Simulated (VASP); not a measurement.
Write the native input for VASP 6.6.1 that does the following.

```
Task                   : band structure
Functional             : r2SCAN
Potentials or basis    : VASP PAW PBE potentials, release 64 (Eu, O)
Cutoff                 : 520 eV
k mesh                 : 6 × 6 × 4
Occupations            : fermi-dirac, width 0.05 eV
Spin                   : collinear spin, ferromagnetic start
Starting moments       : [7.0, 7.0, 0.0, 0.0, 0.0] μB
Further INCAR settings : ALGO = Normal; EDIFF = 1e-06; NBANDS = 38
```

The structure of Eu2O3 lies in POSCAR:

```
Eu2O3
1.0
    3.7882997899      0.0000000000      0.0000000000
   -1.8941498949      3.2807638552      0.0000000000
    0.0000000000      0.0000000000      5.8208371100
Eu O
2 3
Direct
    0.3333333333      0.6666666667      0.2424440900
    0.6666666667      0.3333333333      0.7575559100
    0.3333333333      0.6666666667      0.6511035700
    0.6666666667      0.3333333333      0.3488964300
    0.0000000000      0.0000000000      0.0000000000
```

Measurements of this composition are mostly on another form, of space group No. 206.

One way to write it, as run:

INCAR

```
  PREC = Accurate
  ENCUT = 520
  EDIFF = 1E-6
  ISMEAR = -1
  SIGMA = 0.05
  LREAL = F
  LASPH = T
  NELM = 100
  ALGO = Normal
  ISIF = 2
  LWAVE = F
  LCHARG = F
  ISPIN = 2
  MAGMOM = 7 7 0 0 0
  LORBIT = 11
  LMAXMIX = 6
  METAGGA = R2SCAN
  LMIXTAU = T
  NBANDS = 38
```

KPOINTS

```
Automatic mesh
0
Gamma
  6 6 4
```

KPOINTS_OPT

```
path GMKGALHA,LM,KH
20
line-mode
reciprocal
 0.0000000000  0.0000000000  0.0000000000  G
 0.5000000000  0.0000000000  0.0000000000  M

 0.5000000000  0.0000000000  0.0000000000  M
 0.3333333333  0.3333333333  0.0000000000  K

 0.3333333333  0.3333333333  0.0000000000  K
 0.0000000000  0.0000000000  0.0000000000  G

 0.0000000000  0.0000000000  0.0000000000  G
 0.0000000000  0.0000000000  0.5000000000  A

 0.0000000000  0.0000000000  0.5000000000  A
 0.5000000000  0.0000000000  0.5000000000  L

 0.5000000000  0.0000000000  0.5000000000  L
 0.3333333333  0.3333333333  0.5000000000  H

 0.3333333333  0.3333333333  0.5000000000  H
 0.0000000000  0.0000000000  0.5000000000  A

 0.5000000000  0.0000000000  0.5000000000  L
 0.5000000000  0.0000000000  0.0000000000  M

 0.3333333333  0.3333333333  0.0000000000  K
 0.3333333333  0.3333333333  0.5000000000  H
```

Potentials or basis: VASP PAW PBE potentials, release 64 (Eu, O).

Run with:

```bash
$ cat potpaw_PBE.64/Eu/POTCAR potpaw_PBE.64/O/POTCAR > POTCAR
$ mpirun -np 1 vasp_std > vasp.out
```

Results of the run:

```
Pressure                                              : -1.4 GPa
Largest force                                         : 0.123 eV/Å
Band gap on the k mesh                                : 0.12 eV, indirect (least direct gap 0.15 eV)
Band gap along the path                               : 0.12 eV, indirect (least direct gap 0.15 eV)
Net moment                                            : 12.00 μB per cell
Site moments                                          : Eu +5.91; O -0.11, -0.15 μB
Valence electrons inside the program's atomic spheres : Eu 14.57; O 5.07, 4.98
```

Caveat: the PAW data sets were made with another functional, which shifts forces and pressure a little; spin-orbit coupling is left out, which moves the levels of the heavy elements; without U or exact exchange the f levels are misplaced, which can close gaps and shift moments and volumes.

Wall time 42 min on 1 thread of Intel(R) Xeon(R) 6975P-C (Granite Rapids) (shared host), peak memory 0.38 GiB.
